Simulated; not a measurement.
Write the native input for the program that does the following.

| Quantity | Value |
| --- | --- |
| Task | single point |
| Functional | PBE |
| Potentials or basis | built-in PAW |
| Cutoff | 420 eV (not typed: the program's choice for these potentials) |
| k mesh | 7 × 7 × 7 |
| Occupations | gaussian, width 0.011 eV |
| Spin | no spin polarisation |

The system is HfPbO3.

```
Pb Hf O
1.0
     4.15548    0.00000    0.00000
     0.00000    4.15548    0.00000
     0.00000    0.00000    4.15548
Pb Hf O
1 1 3
Cartesian
  0.0000 0.0000 0.0000
  2.0777 2.0777 2.0777
  2.0777 2.0777 0.0000
  2.0777 0.0000 2.0777
  0.0000 2.0777 2.0777
```

The cell comes from a database or a generator and needn't be the stable form of this composition.

One way to write it, as run:

input.yaml

```yaml
crystal:
  lattice:
    - [4.155481, 0.0, 0.0]
    - [0.0, 4.155481, 0.0]
    - [0.0, 0.0, 4.155481]
  atoms:
    - { symbol: Pb, position: [0.0, 0.0, 0.0] }
    - { symbol: Hf, position: [0.5, 0.5, 0.5] }
    - { symbol: O, position: [0.5, 0.5, 0.0] }
    - { symbol: O, position: [0.5, 0.0, 0.5] }
    - { symbol: O, position: [0.0, 0.5, 0.5] }
hamiltonian:
  xc: pbe
  pseudopotentials: { kind: paw }
kpoints:
  mp_grid: { grid: [7, 7, 7] }
scf:
  occupations: { method: gaussian, width: 0.011 }
output:
  forces: true
  stress: true
  eigenvalues: true
```

Potentials or basis: built-in PAW.

Command:

```console
$ dft run input.yaml --threads 2 --pin off --max-ram 5632MiB --backend cpu --events-out ev --progress --plain --runs-dir out
```

It gave:

```yaml
Pressure: 1.2 GPa
Band_gap_on_the_k_mesh: 2.70 eV, indirect (least direct gap 2.82 eV)
```

Caveat: odd divisions of the mesh miss points on the zone boundary, where band edges often lie, so the gap on the mesh can be too wide; the pressure holds a Pulay correction of +0.5 GPa for the finite cutoff; spin-orbit coupling is left out, which as a rule narrows the gap of such compounds by several tenths of an eV.

Run time: 1.4 s on 2 threads of Arm Neoverse V2 (shared host), peak memory 0.38 GiB.
